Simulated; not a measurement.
**SbAs: what symmetry allows forces and stress to be**

```xyz
2
Lattice="1.9946 1.1516 3.7585 -1.9946 1.1516 3.7585 0.0000 -2.3032 3.7585" Properties=species:S:1:pos:R:3 pbc="T T T"
Sb    0.0000    0.0000    2.5528
As    0.0000    0.0000    8.7226
```

Computed with DFT PBE, scalar-relativistic, plane waves, PAW.

Cutoff 420 eV; k points 12×12×12 on the computed 2-atom cell (Γ-centred); Gaussian smearing, width 0.10 eV; no spin polarisation.

This distorted cell has space group R3m, with 6 operations.

**Question.** Without a calculation: in which directions can each atom feel a force?

**Answer.** A force must be left unchanged by every operation that keeps its atom in place, so it lies in the space that those operations leave fixed. Atoms that the group maps onto each other feel forces of one size.
| atom | site symmetry | operations at the site | equivalent to atom | allowed force (Cartesian) |
| --- | --- | --- | --- | --- |
| Sb1 | 3m | 6 | 1 | along (0.00, 0.00, 1.00) |
| As2 | 3m | 6 | 2 | along (0.00, 0.00, 1.00) |

That leaves 2 independent force components of 6, tied by 1 condition that the forces sum to zero, so 1 remains. A relaxation in this cell that keeps the symmetry moves the atoms in these directions alone.

**Question.** And the stress tensor?

**Answer.** It must be invariant under the point group, which leaves 2 independent components: yz, xz, xy vanish; xx = yy.

**Question.** Do the computed values obey this?

**Answer.** Yes. Forces (eV/Å):
```
Sb1  0.000  0.000  0.734
As2  0.000  0.000 -0.734
```

Stress (GPa, compression positive, xx yy zz yz xz xy): 5.29 5.29 3.46 0.00 0.00 0.00. The program imposes the same operations on density, forces and stress, so this confirms the analysis and is no independent test of the calculation.

Timing: the PBE single point behind this (2 atoms in its input) took 34 s on one thread (processor not recorded). Launch command: `dft run input.yaml --threads 1 --pin off --max-ram 1331MiB --backend cpu --events-out ev --progress --plain --runs-dir out`. The program was a development build.
